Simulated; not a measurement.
# W: clamped-ion strain scan

The calculation used DFT PBE, scalar-relativistic, plane waves, PAW. The runs took a 420 eV cutoff, a Γ-centred 20×20×20 mesh and Gaussian smearing (0.15 eV). Spin–orbit coupling is left out, which can shift energies with elements as heavy as these. No spin polarisation. Energies are free energies at this smearing, counted from the undisturbed cell; pressure is positive in compression.

The starting cell (as given, not relaxed at this level; it stands at -4.6 GPa; this fcc form isn't the usual structure):

```
W
1.0
     0.00000    2.03000    2.03000
     2.03000    0.00000    2.03000
     2.03000    2.03000    0.00000
W
1
Direct
  0.00000 0.00000 0.00000
```

The cell is strained by ε times the Voigt pattern (0, 0, 1, 0, 0, 0) (xx, yy, zz, yz, xz, xy; engineering shear) with fractional coordinates fixed. The cell is metallic on the mesh throughout.

Question: Over the sampled range (-0.0400 to 0.0400), is the undisturbed cell the lowest point?

Answer: No: the energy is lower at ε = -0.0400, -15.5 in ΔE (meV/atom).

Question: Which end lies higher in energy, -0.0400 or +0.0400?

Answer: +0.0400: 24.9 against -15.5.

The scan:

| ε | ΔE (meV/atom) |
| --- | --- |
| -0.0400 | -15.5 |
| -0.0300 | -12.7 |
| -0.0200 | -9.0 |
| -0.0100 | -4.7 |
| 0.0000 | 0.0 |
| 0.0100 | 5.0 |
| 0.0200 | 10.6 |
| 0.0300 | 17.1 |
| 0.0350 | 20.8 |
| 0.0400 | 24.9 |

Time and hardware: 10 of the runs behind this (PBE single point) took 4 to 12 s of wall time each (median 8.6 s), on one thread (processor not recorded). Launch command: `dft run input.yaml --threads 1 --pin off --max-ram 1228MiB --backend cpu --events-out ev --progress --plain --runs-dir out`. The program was a development build.
